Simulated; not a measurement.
## How much do the gradients of BaTiO₃ depend on the method?

Cell: a COD entry, ions relaxed with PBE at fixed cell.

```xyz
5
Lattice="3.9841 0.0000 0.0000 0.0000 2.8371 2.8458 0.0000 -2.8371 2.8458" Properties=species:S:1:pos:R:3 pbc="T T T"
Ba    0.0000    0.0000    0.0382
Ti    1.9921    0.0000    2.9613
O     0.0000    0.0000    2.7992
O     1.9921   -1.3929    4.2044
O     1.9921    1.3929    4.2044
```

Atom numbers follow the list; atoms alike are taken as one site, whose name carries the number of the first.

First run. Method: Kohn–Sham DFT, PBE, plane waves and PAW, scalar-relativistic, 420 eV cutoff, Γ-centred 8×8×8 k-points, Fermi–Dirac smearing 0.02 eV.

```tsv
site	atom	V_zz (10²¹ V/m²)	η
Ba	1	0.55	0.50
Ti	2	0.87	0.35
O3	3	2.83	0.02
O4	4	1.96	0.01
```

Second run. The same atoms and settings, except that the functional is r2SCAN and the cutoff is 500 eV.

(1) What does the second run give?

## Answers

(1) 

| site | atom | V_zz | η | change of V_zz |
| --- | --- | --- | --- | --- |
| Ba | 1 | 0.56 | 0.61 | +0.01 |
| Ti | 2 | 0.86 | 0.28 | -0.01 |
| O3 | 3 | 3.16 | 0.01 | +0.33 |
| O4 | 4 | 2.33 | 0.01 | +0.37 |

The largest change of V_zz is on O4, from 1.96 to 2.33. In per cent, |V_zz| changes by +1 on Ba, -2 on Ti, +12 to +19 on O (all sites that start above 0.5).

Without spin–orbit coupling (the program notes it for Ba) the gradients can shift by some per cent, and by up to a factor of two, as the program warns.

Run times: of two timed runs behind this (inputs of 5 atoms), the shorter took 30 s of wall time and the longer 78 s, on one thread of Intel Xeon Platinum 8488C (Sapphire Rapids). Launch command: `dft run input.yaml --threads 1 --pin off --max-ram 3072MiB --backend cpu --events-out ev --progress --plain --runs-dir out`. The hosts were shared, and the program was a development build.
